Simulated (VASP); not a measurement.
Here is a VASP 6.6.1 calculation.

Contents of INCAR:

```
SYSTEM = H4C
ALGO = Normal
EDIFF = 1E-6
ENCUT = 520
GGA = CA
ISIF = 2
ISMEAR = 0
LASPH = .True.
LCHARG = .True.
LELF = .True.
LREAL = .False.
LVHAR = .True.
LWAVE = .False.
NBANDS = 12
NELM = 100
PREC = Accurate
SIGMA = 0.05
```

KPOINTS

```
k-points
0
Gamma
  6 6 6
  0 0 0
```

The input POSCAR:

```
H4C
1.0
   -2.4789246809      2.4789246809      2.4789246809
    2.4789246809     -2.4789246809      2.4789246809
    2.4789246809      2.4789246809     -2.4789246809
H C
4 1
Direct
    0.0000000000      0.0000000000      0.7463128700
    0.7463128700      0.0000000000      0.0000000000
    0.0000000000      0.7463128700      0.0000000000
    0.2536871300      0.2536871300      0.2536871300
   -0.2065944312     -0.2065944312     -0.1711484306
```

Potentials or basis: VASP PAW LDA potentials, release 64 (H, C).

Command:

```bash
$ cat potpaw_LDA.64/H/POTCAR potpaw_LDA.64/C/POTCAR > POTCAR
$ mpirun -np 1 vasp_std > vasp.out
```

Estimate the largest force.

5.903 eV/Å.

Estimate the pressure.

-5.9 GPa.

Estimate the band gap on the k mesh.

0.68 eV, direct.

Stress tensor (GPa, compression positive):
```
 -1.55  -7.24  -5.85
 -7.24  -1.55  -5.85
 -5.85  -5.85 -14.50
```

Caveat: forces of over 1 eV/Å show positions far from the minimum, so gaps and moduli don't describe the material at rest. A k mesh can miss the band edges.

The LDA single point behind this (5 atoms in its input) took 14 s (wall time) on one MPI rank of Intel Xeon 6975P-C (Granite Rapids). The host was shared with other jobs, which can slow a run.
